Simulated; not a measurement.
Computed properties of TaAs₂ (C2/m)

From the experimental literature:
- lattice constant a: 9.3372 ± 0.0002 Å (a, C2/m setting; powder XRD, Rietveld refinement; powder; possible arsenic vacancies in the samples; measurement temperature not stated; “Large Magnetoresistance in Compensated Semimetals TaAs₂ and NbAs2”, 2016, arxiv:1601.06482)
- lattice constant b: 3.3847 ± 0.0001 Å (b, C2/m setting; powder XRD, Rietveld refinement; powder; possible arsenic vacancies in the samples; measurement temperature not stated; “Large Magnetoresistance in Compensated Semimetals TaAs₂ and NbAs2”, 2016, arxiv:1601.06482)
- lattice constant c: 7.7711 ± 0.0002 Å (c, C2/m setting; powder XRD, Rietveld refinement; powder; possible arsenic vacancies in the samples; measurement temperature not stated; “Large Magnetoresistance in Compensated Semimetals TaAs₂ and NbAs2”, 2016, arxiv:1601.06482)

The calculated numbers come from a PAW code. The values are computed, non-magnetic.

The cell is a 6-atom cell of TaAs₂ (C2/m) from a materials database; cell and atoms were relaxed with r2SCAN. Space group C2/m (No. 12), monoclinic; a = 9.364 Å, b = 3.419 Å, c = 7.798 Å, β = 119.8° in the conventional setting, 18.05 Å³ an atom. Ta has 8 As at 2.66–2.74 Å; As has 1 As at 2.43 Å and 3 Ta at 2.66–2.67 Å; As has 5 Ta at 2.71–2.74 Å.

```yaml
crystal:
  lattice:
    - [4.68178, -1.70956, -0.00078]
    - [4.68178, 1.70956, -0.00078]
    - [-3.87405, 0.00000, 6.76781]
  atoms:
    - { symbol: Ta, position: [0.84245, 0.84245, 0.80381] }
    - { symbol: Ta, position: [0.15755, 0.15755, 0.19619] }
    - { symbol: As, position: [0.13978, 0.13978, 0.52801] }
    - { symbol: As, position: [0.86022, 0.86022, 0.47199] }
    - { symbol: As, position: [0.59454, 0.59454, 0.89430] }
    - { symbol: As, position: [0.40546, 0.40546, 0.10570] }
```

Gaps on the r2SCAN cell, each the least over its mesh and the special points:
```
  level  k mesh             gap (eV)  kind  edges  least direct gap (eV)
    LDA   8×8×4  none (overlap 0.28)     –      –                      –
    PBE   8×8×4  none (overlap 0.27)     –      –                      –
PBE+SOC   8×8×4  none (overlap 0.25)     –      –                      –
 r2SCAN   8×8×4  none (overlap 0.25)     –      –                      –
```
All runs use a smearing of 0.02 eV.
Wave cutoffs: 420 eV, 500 eV (r2SCAN).
Points off the special ones are mesh points or PBE's searched band edges, reused at the other levels. Set aside, since their points miss a band edge that the other levels read or their mesh is too coarse: PBE0.

With r2SCAN the bands overlap by 0.25 eV (counted from 1, band 43 peaks at M₂ and band 44 bottoms out at D₂–A (0.90 of the way from D₂)): no gap. PBE+SOC gives no gap: the lowest nominally empty band dips 0.25 eV below the top of the last filled one (its bottom at M₂–D (0.30 of the way from M₂), the top at M₂), so the cell is a metal or semimetal at this level.

No level opens a gap, but no hybrid is among them, and semilocal functionals can close a real gap.

Calculation and measurement side by side:
- Lattice constant a, measured 9.3372 Å: PBE 9.437 (+1.1 %), r2SCAN 9.364 (+0.3 %), PBEsol 9.334 (0.0 %), LDA 9.271 (-0.7 %).
- Lattice constant b, measured 3.3847 Å: PBE 3.419 (+1.0 %), r2SCAN 3.419 (+1.0 %), PBEsol 3.370 (-0.4 %), LDA 3.349 (-1.1 %).
- Lattice constant c, measured 7.7711 Å: PBE 7.838 (+0.9 %), r2SCAN 7.798 (+0.3 %), PBEsol 7.746 (-0.3 %), LDA 7.692 (-1.0 %).
The calculated lattice is static; the measured one holds thermal expansion and zero-point motion. Reports marked as nanostructured, strained, doped, implanted or mixed samples, and transport gaps, were set aside.

Only the levels marked +SOC include spin-orbit coupling.

Cost: 8 timed runs behind this (inputs of 6 atoms) needed 13 to 99 s of wall time each (median 35 s), on 2 threads of AMD EPYC 7R13 (Zen 3), plus one NVIDIA H100 GPU for one of the runs. Of these: PBE band structure, 13 s on 2 threads; LDA single point, 13 s on 2 threads; r2SCAN single point, 23 s on 2 threads; PBEsol relaxation, 60 s on 2 threads; LDA relaxation, 61 s on 2 threads; r2SCAN relaxation, 99 s on 2 threads. Launch command of the longest: `dft run input.yaml --threads 2 --pin off --max-ram 29491MiB --backend cpu --events-out ev --progress --plain --runs-dir out`. This isn't a like-for-like benchmark. The hosts were shared with other jobs. The program was a development build.
